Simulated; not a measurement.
# CsBr (P1): single point with PBEsol

Aim: the single point of CsBr with PBEsol.

Everything below comes from runs of the program. Logs are shortened: lines on timing, memory, paths and dates and some standing lists are left out, and cuts for length are marked.

### Step 1. The cell of the first run

The typed cell holds 2 atoms: a = 5.177 Å, b = 5.177 Å, c = 5.177 Å, α = 60.00°, β = 60.00°, γ = 60.00°.

The cell comes from a database or a generator and needn't be the stable form of this composition.

### Step 2. Single point, PBEsol (atoms moved at random, drawn with an rms of 0.05 Å)

input.yaml reads:

```yaml
crystal:
  lattice:
    - [5.17748543, 0.0, 0.0]
    - [2.588742715, 4.4838339101, 0.0]
    - [2.588742715, 1.4946113034, 4.2273991514]
  atoms:
    - { symbol: Cs, position: [0.996488, 0.001461, 0.004111] }
    - { symbol: Br, position: [0.500502, 0.49809, 0.498975] }
kpoints:
  mp_grid: { grid: [6, 6, 6] }
scf:
  occupations: { method: gaussian, width: 0.01 }
hamiltonian:
  xc: pbesol
  pseudopotentials: { kind: all_electron, lapw: { basis_error: 0.001 } }
output:
  forces: true
  stress: true
  eigenvalues: true
```

Potentials or basis: all-electron LAPW, scalar-relativistic.

Launch:

```bash
> dft run input.yaml --threads 1 --pin off --max-ram 3072MiB --backend cpu --events-out ev --progress --plain --runs-dir out
```

What it wrote:

```text
Warning: RAYON_NUM_THREADS=1 ignored (pool sized by the plan → 1); use --threads N
LAPW: plane waves up to 5.286 Å⁻¹, error target 1.0e-3 eV per atom; small_component_spin mean_spin; Br in spheres of 1.779 Å, 23 of its electrons in bands, Dirac shells []; Cs in spheres of 1.851 Å, 25 of its electrons in bands, Dirac shells [] (how accurate: hamiltonian.pseudopotentials.lapw.basis_error, Limitations)
Engine: dft, aarch64-unknown-linux-gnu
Pseudopotentials: kind: all_electron
Pseudopotential: Cs, LAPW, valence charge 25, lapw/all_electron/scalar/gaussian/Cs, Koelling and Harmon's equation, gaussian nucleus
Pseudopotential: Br, LAPW, valence charge 23, lapw/all_electron/scalar/gaussian/Br, Koelling and Harmon's equation, gaussian nucleus
Functional definition: PBEsol
  exchange = pbesol_x
  correlation = pbesol_c
Crystal: 2 atoms, lattice volume = 98.139 Å³
Basis set: ecut = 106.4565265118007 eV, 259 PW (Γ), exchange–correlation at level 2
Bands: 29, of which v1, the nominal top of the filled ones, is band 24 counted from 1 (23 counted from 0)
Symmetry: 1 space group operations
Space group: P1 (ITA 1), of the structure as read, at distance tolerance 4.6e-5 Å
k-points: 112 of 216 (time reversal used)
Non-local potential: Cs, projectors of the file, none
Non-local potential: Br, projectors of the file, none
Initial density: superposition of atomic densities (chi_scale 0.1, normalization cell, long waves kept (reshape's long-wave potential 0.00 eV rms))
Initial wavefunctions: plane waves of lowest kinetic energy (no species holds an atomic orbital)
Functional: x = pbesol(κ = 0.804, μ = 0.12345679012345678), c = pbesol(β = 0.046)
iter 1 solved again at ethr=9.20e-4 eV; its pass at ethr=1.00e-1 eV (dr2=4.41e-1 eV) is discarded
SCF iter   1: F=—  HF=-282682.880618 eV  |F-HF|=—  |Δ(HF+E_count)|=         —  Δρ=1.19e-2  dr2=4.41e-1  ethr=9.20e-4  ⟨swp⟩=2.6  Hψ=19395  notcnv=0
preconditioner: auto → none  [insulator: Δε(μ)=4.829 eV  Ē_g=12.005 eV  σ=0.010 eV  W_gap=1.00  n_scr=14 (ndim 8)  ℏωp=14.0 eV  f_vac=0.270  D(μ)=0.00/eV (n_scr^D=0)  ε∞_Penn≈2.4]
iter 2 solved again at ethr=4.22e-5 eV; its pass at ethr=9.19e-4 eV (dr2=2.02e-2 eV) is discarded
SCF iter   2: F=—  HF=-282682.624375 eV  |F-HF|=—  |Δ(HF+E_count)|=   2.56e-1  Δρ=2.72e-3  dr2=2.02e-2  ethr=4.22e-5  ⟨swp⟩=2.1  Hψ=18506  notcnv=0  defer=3
SCF iter   3: F=—  HF=-282682.626891 eV  |F-HF|=—  |Δ(HF+E_count)|=   2.52e-3  Δρ=1.85e-3  dr2=1.02e-2  ethr=4.21e-5  ⟨swp⟩=3.0  Hψ=11647  notcnv=0
SCF iter   4: F=—  HF=-282682.634591 eV  |F-HF|=—  |Δ(HF+E_count)|=   7.70e-3  Δρ=2.96e-4  dr2=2.28e-4  ethr=2.12e-5  ⟨swp⟩=3.4  Hψ=11846  notcnv=0
SCF iter   5: F=—  HF=-282682.635144 eV  |F-HF|=—  |Δ(HF+E_count)|=   5.53e-4  Δρ=6.04e-5  dr2=8.80e-6  ethr=4.76e-7  ⟨swp⟩=3.0  Hψ=11962  notcnv=0
SCF iter   6: F=—  HF=-282682.635195 eV  |F-HF|=—  |Δ(HF+E_count)|=   5.04e-5  Δρ=3.91e-6  dr2=1.56e-8  ethr=1.83e-8  ⟨swp⟩=3.0  Hψ=11747  notcnv=0
SCF iter   7: F=-282682.635194 eV  HF=-282682.635194 eV  |F-HF|=2.25e-8  |Δ(HF+E_count)|=   4.52e-7  Δρ=1.59e-6  dr2=3.93e-9  ethr=3.26e-11  ⟨swp⟩=3.0  Hψ=11422  notcnv=0
SCF 1 converged in 7 iterations: F = -282682.635194 eV  dr2 = 3.93e-9
SCF converged after 7 iterations
Free energy (F): -282682.635194 eV
Harris-Foulkes:  -282682.635194 eV  (|F-HF|=2.25e-8)
Internal energy: -282682.635194 eV  (E = F + TS)
E sigma→0 (E₀):  -282682.635194 eV
Fermi energy:    5.051061 eV
--- Per-component energies (eV) ---
  E_band       = -3112.705719
  E_kinetic    = 297798.059073
  E_xc         = -7619.828617
  E_electrostatic = -572860.865650  (all electrons and nuclei)
  E_smearing   = -0.000000  (= −TS)
  E_closure    = 0.000000  (closes the sum)
  E_atoms      = -282676.312760  (free atoms, spherical and without spin; not in F)
  Σ components = -282682.635194   (vs F -282682.635194, Δ=0.00e0)
  Basis errors (estimates in eV, not in F): energy 3.8e-4 per atom: plane waves 3.6e-4 (1.9e-4 summed), levels above the bands 0.0e0, relativity 4.2e-8, radial functions 2.0e-5, core shells 1.2e-6; eigenvalues (radial functions only) 6.8e-6; not estimated: angular momenta, meshes, grids; target (lapw.basis_error) 1.0e-3; muffin-tin radii Br 1.779 Å, Cs 1.851 Å
--- Forces (eV/Å), atoms counted from 1 ---
  atom   1  Cs    -0.00087568    -0.01617656    -0.01539479
  atom   2  Br     0.00087568     0.01617651     0.01539475
  max |Σ_I F_I| component: 5.49e-8 eV/Å
--- Stress (GPa, compression-positive) ---
       -0.572649      -0.000095       0.000008
       -0.000095      -0.565457       0.004842
        0.000008       0.004842      -0.569457
  P = ⅓ Tr σ = -0.5692 GPa (-5.692 kbar)
--- Band table (eV; the first three rows and the last of 112) ---
  k-point 0: bands = ["-161.5586", "-161.5586", "-161.5586", "-150.0950", "-150.0950", "-150.0950", "-63.7590", "-63.7590", "-63.7590", "-63.7570", "-63.7570", "-55.0848", "-55.0848", "-55.0842", "-55.0841", "-55.0841", "-16.4183", "-9.0950", "-3.1609", "-3.1606", "-3.1606", "2.9426", "2.9426", "2.9428", "7.1593", "9.3603", "9.3608", "9.3609", "10.1141"]
  k-point 1: bands = ["-161.5586", "-161.5586", "-161.5586", "-150.0950", "-150.0950", "-150.0950", "-63.7590", "-63.7590", "-63.7590", "-63.7570", "-63.7570", "-55.0848", "-55.0848", "-55.0842", "-55.0841", "-55.0841", "-16.4135", "-9.1040", "-3.1762", "-3.1626", "-3.1626", "2.7293", "2.8508", "2.8511", "7.7309", "9.2714", "9.6412", "9.6413", "10.5012"]
  k-point 2: bands = ["-161.5586", "-161.5586", "-161.5586", "-150.0950", "-150.0950", "-150.0950", "-63.7590", "-63.7590", "-63.7590", "-63.7570", "-63.7570", "-55.0848", "-55.0848", "-55.0842", "-55.0841", "-55.0841", "-16.4038", "-9.1221", "-3.2073", "-3.1665", "-3.1663", "2.3834", "2.6796", "2.6799", "8.9789", "9.3768", "10.4087", "10.4088", "11.4822"]
  k-point 111: bands = ["-161.5586", "-161.5586", "-161.5586", "-150.0950", "-150.0950", "-150.0950", "-63.7590", "-63.7590", "-63.7590", "-63.7570", "-63.7570", "-55.0848", "-55.0848", "-55.0842", "-55.0841", "-55.0841", "-16.3989", "-9.1311", "-3.2228", "-3.1684", "-3.1681", "2.2366", "2.5994", "2.5997", "9.5891", "9.7294", "11.0708", "11.0715", "12.5556"]
```

Wall time 29 s (1 thread of Arm Neoverse V2, shared host); peak memory 0.36 GiB.

What came out:

```yaml
Free_energy: -282682.6352 eV
Pressure: -0.6 GPa
Largest_force: 0.022 eV/Å
Band_gap_on_the_k_mesh: 4.22 eV, direct
```

Forces on the atoms (eV/Å):
```
Cs  -0.001 -0.016 -0.015
Br   0.001  0.016  0.015
```

Caveat: spin-orbit coupling is left out, which moves the levels of the heavy elements.
